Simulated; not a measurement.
**Sn vacancy in SnO2**

Computed with DFT PBE, scalar-relativistic, plane waves, PAW. Settings: 420 eV cutoff, 3×3×3 k-mesh, Gaussian smearing of 0.01 eV, collinear spin.

Host crystal, relaxed:

```
Sn O
1.0
     4.82719    0.00000    0.00000
     0.00000    4.82719    0.00000
     0.00000    0.00000    3.23815
Sn O
2 4
Direct
  0.50000 0.50000 0.50000
  0.00000 0.00000 0.00000
  0.19342 0.80658 0.50000
  0.80658 0.19342 0.50000
  0.30658 0.30658 0.00000
  0.69342 0.69342 0.00000
```

Supercell of 24 atoms, rows in host cell vectors: -1 -1 0; -1 1 0; 1 0 -2. Atoms relax at the host's cell from a start displaced at random by 0.05 Å near the defect, so other minima may exist. The cell is small, so energies carry finite-size errors of tenths of an eV. The host's Kohn–Sham gap is 0.68 eV. Atoms are taken from and returned to the elements' standard states. Charged cells are corrected for image charges with the computed static dielectric tensor (mean 13.0) and aligned with the host's potential at far atoms (alignment terms reach 3.91 eV; the program doubts the alignment in some charges, where it is up to 3.91 eV). No band-filling term is added, and the Fermi level counts from the host's valence band top.

Defect: Sn vacancy set at (0.500, 0.500, 0.500) of the host cell. Before relaxation its nearest neighbours are 6 O at 2.09 Å.

```tsv
charge	E_f at the valence band top (eV)	over the neutral state (eV)	moment (μB)	largest move (Å)	atoms near the site
0	11.61	0.00	4.00	0.45	2 O at 2.04 Å, 1 O at 2.17 Å, 1 O at 2.18 Å, 1 O at 2.44 Å, 1 O at 2.45 Å
-1	11.72	0.10	3.00	0.12	2 O at 2.17 Å, 1 O at 2.20 Å, 2 O at 2.21 Å, 1 O at 2.22 Å
-2	12.16	0.55	2.00	0.13	1 O at 2.17 Å, 1 O at 2.18 Å, 2 O at 2.21 Å, 1 O at 2.22 Å, 1 O at 2.23 Å
-3	13.14	1.53	1.00	0.14	1 O at 2.16 Å, 1 O at 2.17 Å, 2 O at 2.21 Å, 1 O at 2.22 Å, 1 O at 2.23 Å
```

Among the charges computed the stable one is 0 at the valence band top, changing to -1 at 0.10 eV, changing to -2 at 0.45 eV. In charge -3 the extra carrier would gain by moving to a band edge of the host, so it isn't bound in the gap. In charge 0, -1, -2, -3 the cell has partly filled bands: a level of the defect may be part filled, the carrier may sit in the host's bands, or levels may cross between the k points, so transitions that involve it are doubtful. Without the alignment that the program doubts, the level (0/-1) would lie at -1.40 eV, outside the gap, so these runs don't decide whether the defect changes charge there. Without the alignment that the program doubts, the level (-1/-2) would lie at -0.85 eV, outside the gap, so these runs don't decide whether the defect changes charge there.

Cost: 5 of the runs behind this (inputs of 2 to 24 atoms) needed 4.1 s to 3.4 min of wall time each (median 39 s), on 1 to 4 threads of Arm Neoverse V2 or Intel Xeon Platinum 8488C (Sapphire Rapids), where recorded. Among them: PBE single point (24 atoms), 4.1 s on 4 threads; PBE relaxation (2 runs, 23 atoms), 2.8 to 3.4 min each on 4 threads. Launch command of the longest: `dft run input.yaml --threads 4 --pin off --max-ram 10240MiB --backend cpu --events-out ev --progress --plain --runs-dir out`. This isn't a like-for-like benchmark. Some machines were shared, and the program was a development build.
